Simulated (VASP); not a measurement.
# HgS (P3_221) in VASP: a series of runs

Aim: see how the results for HgS move with the level of theory and the settings. Levels: rev-vdW-DF2, LDA, PBE. Tasks: relaxation of cell and atoms.

Program: VASP 6.6.1. These are calculated values, not measurements. Logs are shortened: lines on timing, memory, paths and dates and some standing lists are left out, and cuts for length are marked.

## 1. The crystal as given

The structure is trigonal, space group P3_221 (No. 154). Conventional cell: a = 4.185 Å, b = 4.185 Å, c = 9.559 Å, α = 90.00°, β = 90.00°, γ = 120.00°. Around Hg (site symmetry 2) lie 2 S at 2.42 Å. S (site symmetry 2) is surrounded by 2 Hg at 2.42 Å.

Measurements of this composition are mostly on another form, of space group No. 152.

## 2. Relaxation of cell and atoms, rev-vdW-DF2

Input file INCAR:

```
SYSTEM = HgS
PREC = Accurate
ENCUT = 600
EDIFF = 1E-7
ISMEAR = 0
SIGMA = 0.03
LREAL = .False.
LASPH = .True.
NELM = 80
ALGO = Normal
ISIF = 3
LWAVE = .False.
LCHARG = .False.
GGA = MK
LUSE_VDW = .True.
AGGAC = 0.0
PARAM1 = 0.1234
PARAM2 = 0.711357
ZAB_VDW = -1.8867
IBRION = 2
NSW = 90
EDIFFG = -0.005
KPAR = 2
```

Input file KPOINTS:

```
regular mesh
0
Gamma
  9 9 3
  0 0 0
```

Input file POSCAR:

```
HgS                                     
1.0
    4.1847759413      0.0000000000      0.0000000000
   -2.0923879706      3.6241222743      0.0000000000
   -0.0000000000      0.0000000000      9.5585358114
  Hg              S             
     3     3
Direct
     0.7128143111533162    0.0000000000000000    0.6666666667000030
     1.0000000000000000    0.7128143111533162    0.3333333332999970
     0.2871856888466838    0.2871856888466838    0.0000000000000000
     0.5009738633741683    0.0000000000000000    0.1666666667000030
     0.0000000000000002    0.5009738633741687    0.8333333332999970
     0.4990261366258313    0.4990261366258310    0.5000000000000000
```

Potentials or basis: VASP PAW PBE potentials, release 64 (Hg, S).

Started as:

```bash
> cat potpaw_PBE.64/Hg/POTCAR potpaw_PBE.64/S/POTCAR > POTCAR
> mpirun -np 2 vasp_std > vasp.out
```

OUTCAR:

```text
SYSTEM = HgS
   PREC = Accurate
   ENCUT = 600
   EDIFF = 1E-7
   ISMEAR = 0
   LREAL = .False.
   LASPH = .True.
   NELM = 80
   ISIF = 3
   GGA = MK
   IBRION = 2
   NSW = 90
   EDIFFG = -0.005

 ion  position               nearest neighbor table
   1  0.713  0.000  0.667-   5 2.42   6 2.42   5 3.09   6 3.09   5 3.29   6 3.29   3 3.81   2 3.81

   2  0.000  0.713  0.333-   4 2.42   6 2.42   4 3.09   6 3.09   4 3.29   6 3.29   3 3.81   1 3.81

   3  0.287  0.287  0.000-   4 2.42   5 2.42   4 3.09   5 3.09   5 3.29   4 3.29   2 3.81   1 3.81

   4  0.501  0.000  0.167-   2 2.42   3 2.42   2 3.09   3 3.09   2 3.29   3 3.29
   5  0.000  0.501  0.833-   1 2.42   3 2.42   1 3.09   3 3.09   1 3.29   3 3.29
   6  0.499  0.499  0.500-   1 2.42   2 2.42   1 3.09   2 3.09   2 3.29   1 3.29

  LATTYP: Found a hexagonal cell.
 ALAT       =     4.1847759413
 C/A-ratio  =     2.2841212876

  Lattice vectors:

 A1 = (   4.1847759413,   0.0000000000,   0.0000000000)
 A2 = (  -2.0923879706,   3.6241222743,   0.0000000000)
 A3 = (   0.0000000000,   0.0000000000,   9.5585358114)

Analysis of symmetry for initial positions (statically):
=====================================================================
 Subroutine PRICEL returns:
 Original cell was already a primitive cell.

 Routine SETGRP: Setting up the symmetry group for a
 hexagonal supercell.

 Subroutine GETGRP returns: Found  6 space group operations
 (whereof  2 operations were pure point group operations)
 out of a pool of 24 trial point group operations.

The static configuration has the point symmetry C_2 .
 The point group associated with its full space group is D_3 .

Analysis of symmetry for dynamics (positions and initial velocities):
=====================================================================
 Subroutine PRICEL returns:
 Original cell was already a primitive cell.

 Routine SETGRP: Setting up the symmetry group for a
 hexagonal supercell.

 Subroutine GETGRP returns: Found  6 space group operations
 (whereof  2 operations were pure point group operations)
 out of a pool of 24 trial point group operations.

The dynamic configuration has the point symmetry C_2 .
 The point group associated with its full space group is D_3 .

 Subroutine INISYM returns: Found  6 space group operations
 (whereof  2 operations are pure point group operations),
 and found     1 'primitive' translations

----------------------------------------------------------------------------------------

                                     Primitive cell

  volume of cell :     144.9661

  direct lattice vectors                    reciprocal lattice vectors
     4.184775941  0.000000000  0.000000000     0.238961420  0.137964440  0.000000000
    -2.092387971  3.624122274  0.000000000     0.000000000  0.275928880  0.000000000
     0.000000000  0.000000000  9.558535811     0.000000000  0.000000000  0.104618534

  length of vectors
     4.184775941  4.184775941  9.558535811     0.275928880  0.275928880  0.104618534

  position of ions in fractional coordinates (direct lattice)
     0.712814311  0.000000000  0.666666667
     1.000000000  0.712814311  0.333333333
     0.287185689  0.287185689  0.000000000
     0.500973863  0.000000000  0.166666667
     1.000000000  0.500973863  0.833333333
     0.499026137  0.499026137  0.500000000

  ion indices of the primitive-cell ions
   primitive index   ion index
                 1           1
                 2           2
                 3           3
                 4           4
                 5           5
                 6           6

----------------------------------------------------------------------------------------
[... 81 lines left out ...]
   NELECT =      54.0000    total number of electrons
   NUPDOWN=      -1.0000    fix difference up-down
   EMIN   =  10.00;   EMAX   =-10.00  energy-range for DOS
   EFERMI =   0.00;   METHOD = LEGACY
   ISMEAR =     0;   SIGMA  =   0.03  broadening in eV -4-tet -1-fermi 0-gaus
   EFERMI_NEDOS =   21; number of points for ismear=-14 and -15
   IALGO  =     38    algorithm
   IMIX   =      4    mixing-type and parameters
     AMIX     =   0.40;   BMIX     =  1.00
     AMIX_MAG =   1.60;   BMIX_MAG =  1.00
  volume/ion in A,a.u.               =      24.16       163.05
  Fermi-wavevector in a.u.,A,eV,Ry     =   1.177924  2.225954 18.878151  1.387505
  Thomas-Fermi vector in A             =   2.314262
   LORBIT       =      0    0 simple, 1 ext, 2 COOP (PROOUT), +10 PAW based schemes
   GGA     = MK    functional components
   LHFCALC =     F    Hartree Fock is set to
   AEXX    =    0.0000 exact exchange contribution
   IVDW_NL    =     1    kernel type
   BPARAM     = 6.3000
   IVDW    =     0    specifies the selected vdW correction
   LEPSILON=     F    determine dielectric tensor
   LRPA    =     F    only Hartree local field effects (RPA)
 conjugate gradient relaxation of ions
 non-spin polarized calculation
 Gauss-broadening in eV      SIGMA  =   0.03
  energy-cutoff  :      600.00
  volume of cell :      144.97
 maximum number of plane-waves:      4874
 NGX is ok and might be reduce to    36
   NGX = 17   NGY = 17   NGZ = 39

--------------------------------------- Ionic step        1  -------------------------------------------

 number of electron      53.9999999 magnetization

 Free energy of the ion-electron system (eV)
  ---------------------------------------------------
  ext. energy  EPLUGINS =         0.00000000
  ---------------------------------------------------
  free energy    TOTEN  =        -2.66721756 eV

  energy without entropy =       -2.66721756  energy(sigma->0) =       -2.66721756

------------------------ aborting loop because EDIFF is reached ----------------------------------------

  FORCE on cell =-STRESS in cart. coord.  units (eV):
  Direction    XX          YY          ZZ          XY          YZ          ZX
  --------------------------------------------------------------------------------------
  -------------------------------------------------------------------------------------
  Total        0.0313848      0.0313848     -0.0081916      0.0000000      0.0000000     -0.0000000
  in kB        0.3468675      0.3468675     -0.0905341      0.0000000      0.0000000     -0.0000000
  external PRESSURE =       0.2010670 kB  Pullay stress =       0.0000000 kB

 VOLUME and BASIS-vectors are now :
 -----------------------------------------------------------------------------
  energy-cutoff  :      600.00
  volume of cell :      144.97
      direct lattice vectors                 reciprocal lattice vectors
     4.184775941  0.000000000  0.000000000     0.238961420  0.137964440  0.000000000
    -2.092387971  3.624122274  0.000000000     0.000000000  0.275928880  0.000000000
     0.000000000  0.000000000  9.558535811     0.000000000  0.000000000  0.104618534

 POSITION                                       TOTAL-FORCE (eV/Angst)
 -----------------------------------------------------------------------------------
      2.98297      0.00000      6.37236        -0.001118     -0.000000     -0.000000
     -1.49148      2.58333      3.18618         0.000559     -0.000968      0.000000
      0.60090      1.04080      0.00000         0.000559      0.000968      0.000000
      2.09646      0.00000      1.59309         0.001354     -0.000000      0.000000
     -1.04823      1.81559      7.96545        -0.000677      0.001173      0.000000
      1.04416      1.80853      4.77927        -0.000677     -0.001173      0.000000
 -----------------------------------------------------------------------------------
    total drift:                                0.000003      0.000004     -0.000000

  FREE ENERGIE OF THE ION-ELECTRON SYSTEM (eV)
  ---------------------------------------------------
  free  energy   TOTEN  =        -2.6672175644 eV

  energy  without entropy=       -2.6672175644  energy(sigma->0) =       -2.66721756

Total vdW correction in eV:      8.2821442

--------------------------------------- Ionic step        2  -------------------------------------------

 number of electron      53.9999999 magnetization

 Free energy of the ion-electron system (eV)
  ---------------------------------------------------
  ext. energy  EPLUGINS =         0.00000000
  ---------------------------------------------------
  free energy    TOTEN  =        -2.66722950 eV

  energy without entropy =       -2.66722950  energy(sigma->0) =       -2.66722950

 E-fermi :   2.1238     XC(G=0):  -9.7897

 val. band max:        1.9669111474   @ k =   0.0000   0.1111   0.3333
 cond. band min:       3.1195689248   @ k =   0.0000   0.0000   0.0000
 fundamental gap:      1.1526577773
 Fermi energy:         2.1237929293

 k-point     1 :       0.0000    0.0000    0.0000
  band No.  band energies     occupation
      1     -11.0623      2.00000
      2     -10.1751      2.00000
      3     -10.1751      2.00000
      4      -5.0629      2.00000
      5      -5.0629      2.00000
      6      -4.6839      2.00000
[... 829 lines left out ...]
     31       6.3198      0.00000
     32       7.2656      0.00000

 [... further k-points ...]
[... 5 lines left out ...]
  --------------------------------------------------------------------------------------
  -------------------------------------------------------------------------------------
  Total        0.0113711      0.0113711     -0.0267130      0.0000000     -0.0000000      0.0000000
  in kB        0.1256195      0.1256195     -0.2951044      0.0000000     -0.0000000      0.0000000
  external PRESSURE =      -0.0146218 kB  Pullay stress =       0.0000000 kB

 VOLUME and BASIS-vectors are now :
 -----------------------------------------------------------------------------
  energy-cutoff  :      600.00
  volume of cell :      145.03
      direct lattice vectors                 reciprocal lattice vectors
     4.185831960  0.000000000 -0.000000000     0.238901134  0.137929634  0.000000000
    -2.092915980  3.625036813  0.000000000    -0.000000000  0.275859268  0.000000000
     0.000000000  0.000000000  9.557906248     0.000000000 -0.000000000  0.104625425

 POSITION                                       TOTAL-FORCE (eV/Angst)
 -----------------------------------------------------------------------------------
      0.89075      3.62504      6.37194        -0.001002     -0.000000      0.000000
      2.69400      2.58393      3.18597         0.000501     -0.000867     -0.000000
      0.60108      1.04111      0.00000         0.000501      0.000867      0.000000
      0.00414      3.62504      1.59298        -0.001948     -0.000000      0.000000
      3.13730      1.81611      7.96492         0.000974     -0.001687     -0.000000
      1.04439      1.80893      4.77895         0.000974      0.001687      0.000000
 -----------------------------------------------------------------------------------
    total drift:                                0.000003      0.000004     -0.000000

  FREE ENERGIE OF THE ION-ELECTRON SYSTEM (eV)
  ---------------------------------------------------
  free  energy   TOTEN  =        -2.6672294995 eV

  energy  without entropy=       -2.6672294995  energy(sigma->0) =       -2.66722950

Total vdW correction in eV:      8.2838090

 reached required accuracy - stopping structural energy minimisation
```

Wall time 3.4 min (2 MPI ranks of AMD EPYC 9R45 (Zen 5), shared host); peak memory 0.87 GiB.

What came out:

* Free energy: -2.6672 eV
* Relaxed volume: 24.17 Å³/atom
* Relaxed cell: a = 4.186 Å, b = 4.186 Å, c = 9.558 Å, α = 90.00°, β = 90.00°, γ = 120.00°
* Space group after relaxing (to 0.05 Å): P3_221 (No. 154)
* Energy gained by relaxing: 0.0 meV/atom
* Ionic steps: 2
* Pressure after relaxing: 0.0 GPa
* Band gap on the k mesh: 1.15 eV, indirect (least direct gap 1.18 eV)

Final structure:
```
CELL_PARAMETERS angstrom
4.18583 0.00000 0.00000
-2.09292 3.62504 0.00000
0.00000 0.00000 9.55791
ATOMIC_POSITIONS crystal
Hg 0.71280 0.00000 0.66667
Hg 0.00000 0.71280 0.33333
Hg 0.28720 0.28720 0.00000
S 0.50099 0.00000 0.16667
S 0.00000 0.50099 0.83333
S 0.49901 0.49901 0.50000
```

Levels at points of the mesh, in eV from the valence-band top:
```csv
k point,band 25,band 26,band 27,band 28,band 29,band 30
"(0.00, 0.00, 0.00)",-0.32,-0.03,-0.03,1.15,3.14,3.14
```

Caveat: the PAW data sets were made with another functional, which shifts forces and pressure a little; spin-orbit coupling is left out, which moves the levels of the heavy elements; an odd mesh through Γ misses points on the zone boundary, where band edges often lie.

(Part 1 of 2 ends here.)
